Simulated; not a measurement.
Computed with an electronic-structure code, DFT PBE, scalar-relativistic, plane waves, PAW. Settings: cutoff 420 eV, Γ-centred meshes spaced at most about 0.3 Å⁻¹, and about 0.25 Å⁻¹ or finer for metals (2π included), Gaussian smearing. Spin is collinear in cells that carry moments; the others ran without spin or lost their moments.

These are static total energies at zero pressure.

Question: Which of these relaxed structures of FeSi is the lowest in energy?
A.
(no moments)
Space group Fm-3m (No. 225). a = 4.654 Å, b = 4.654 Å, c = 4.654 Å, α = 90.00°, β = 90.00°, γ = 90.00°
```
atom  site  symmetry       x       y       z
  Fe    4b      m-3m  0.5000  0.0000  0.0000
  Si    4a      m-3m  0.0000  0.0000  0.0000
```

B.
(parallel moments up to 1.9 μB)
Space group Fd-3m:1 (No. 227). a = 5.735 Å, b = 5.735 Å, c = 5.735 Å, α = 90.00°, β = 90.00°, γ = 90.00°
```
atom  site  symmetry       x       y       z
  Si    8b      -43m  0.2500  0.7500  0.2500
  Fe    8a      -43m  0.2500  0.2500  0.2500
```

C.
(no moments)
Space group R-3m:H (No. 166). a = 2.643 Å, b = 2.643 Å, c = 11.028 Å, α = 90.00°, β = 90.00°, γ = 120.00°
| atom | site | symmetry | x | y | z |
| --- | --- | --- | --- | --- | --- |
| Fe | 3a | -3m | 0.0000 | 0.0000 | 0.0000 |
| Si | 3b | -3m | 0.6667 | 0.3333 | 0.8333 |

D.
(no moments)
Space group P2_13 (No. 198). a = 4.448 Å, b = 4.448 Å, c = 4.448 Å, α = 90.00°, β = 90.00°, γ = 90.00°
| atom | site | symmetry | x | y | z |
| --- | --- | --- | --- | --- | --- |
| Fe | 4a | .3. | 0.1360 | 0.1360 | 0.1360 |
| Si | 4a | .3. | 0.8407 | 0.8407 | 0.8407 |

E.
(parallel moments up to 0.8 μB)
Space group P-6m2 (No. 187). a = 2.736 Å, b = 2.736 Å, c = 3.505 Å, α = 90.00°, β = 90.00°, γ = 120.00°
```tsv
atom	site	symmetry	x	y	z
Si	1a	-6m2	0.0000	0.0000	0.0000
Fe	1f	-6m2	0.6667	0.3333	0.5000
```

Answer: D. The next of these, E, lies 182 meV/atom higher. Forms: D FeSi (B20) type, P2_13; E tungsten carbide type, P-6m2; C CuPt (L1_1) type, R-3m; B NaTl (B32) type, Fd-3m; A rock salt type, Fm-3m. Counting Si atoms around Fe (those within 1.25 times the shortest such distance or 1.15 times the sum of covalent radii, 1.27 where that leaves under three; a plus sign parts nearer from farther groups): D has Fe 7; E has Fe 6; C has Fe 6; B has Fe 4+6; A has Fe 6. B holds Si–Si bonds in all directions (shortest 2.48 Å) (bonds between like non-metal atoms; other contacts aren't counted). Origin: A, B, C and E, invented; D, reached from a measured cell (COD), among other starts. Shaken at random and relaxed again, D came back.

The magnetic state reached may not be the lowest. Cells without such a test can be saddle points. Some candidate types were left out of the draw beforehand, so a known form may be missing.
